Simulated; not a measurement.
## BP: from supercell energies to defect levels (Li interstitial)

Level of theory: DFT PBE, scalar-relativistic, plane waves, PAW. Settings: 420 eV cutoff, 2×2×2 k-mesh, shifted by half a step, Gaussian smearing of 0.01 eV, collinear spin in charge 0 alone.

Host crystal, relaxed:

```
B P
1.0
     3.19974    0.00000    0.00000
    -1.59987    2.77106    0.00000
     0.00000    0.00000    5.30562
B P
2 2
Direct
  0.66667 0.33333 0.50038
  0.33333 0.66667 0.00038
  0.66667 0.33333 0.87462
  0.33333 0.66667 0.37462
```

The Li interstitial was set at (0.000, 0.000, 0.208) of the host cell, in a supercell of 48 sites (565 Å³), relaxed at fixed cell in each charge q. The host's Kohn–Sham gap is 1.08 eV and its static dielectric constant 9.2 (mean). For each charge: the supercell's free energy over the neutral one with q electrons exchanged at the valence band top, F(q) − F(0) + qE_v; the image-charge term; and the term that aligns the potential far from the defect with the host's.

```json
{"q": "+1", "F(q) − F(0) + qE_v (eV)": "-1.421", "image charge (eV)": "0.269", "alignment (eV)": "0.096"}
{"q": "0", "F(q) − F(0) + qE_v (eV)": "0.000", "image charge (eV)": "0.000", "alignment (eV)": "0.000"}
```

Task: Add the terms and find the levels between neighbouring charges, ε(q/q′) = [A(q′) − A(q)]/(q − q′), with and without the two corrections.

Result: A(q): -1.056 eV for +1, 0.000 eV for 0.
```json
{"level": "(+1/0)", "corrected (eV over E_v)": "1.06", "uncorrected (eV)": "1.42"}
```

As a check, a point charge in a simple cubic cell of this volume has q²αe²/(2εL) = 0.268 q² eV (e² = 14.40 eV Å, α = 2.837, L = 8.26 Å); the shape of the real cell and the anisotropy of ε can change it somewhat. The term grows as q², so it pushes donor levels down and acceptor levels up.

Task: Which of these charges is lowest with the Fermi level at the valence band top, at mid-gap and at the conduction band bottom?

Result: The line A(q) + qE_F that lies lowest gives the charge: +1 at E_F = 0.00 eV, +1 at E_F = 0.54 eV, 0 at E_F = 1.08 eV. In charge 0 the cell has partly filled levels, from a carrier spread over the host's bands, a defect level that the small cell broadens into a band, or a degenerate defect level that the symmetric start can't split, so the levels beside it are doubtful. Charges beyond those computed could lie lower near the band edges.

Task: The neutral defect forms at 2.00 eV with atoms taken from and returned to the elements. What are the formation energies at those three Fermi levels, and what share of sites would hold the defect at 1200 K with E_F at mid-gap, if the host still stood at that temperature?

Result: E_f = E_f(0) + A(q) + qE_F = 0.95, 1.48, 2.00 eV. In the dilute limit the share is exp(−E_f/k_BT) = exp(−1.483/0.1034) = 5.9×10⁻⁷, leaving out degeneracy and vibrational entropy. This is the Li-rich limit; a poorer supply of Li, or a competing compound of it, raises E_f. The small cell and the narrow Kohn–Sham gap leave errors of tenths of an eV or more, which change the share by orders of magnitude.

Run times: 6 of the runs behind this took 0.82 s to 2.2 min of wall time each (median 5.8 s), on 1 to 8 threads of Arm Neoverse V1 (where recorded). Of these: PBE single point (48 atoms), 6.1 s on 4 threads; PBE relaxation (2 runs, 49 atoms), 25 s to 2.2 min each on 4 threads. Launch command of the longest: `dft run input.yaml --threads 4 --pin off --max-ram 6144MiB --backend cpu --events-out ev --progress --plain --runs-dir out`. The times give a sense of scale, and aren't a controlled comparison. Some machines were shared, so the times are rough. The program was a development build.
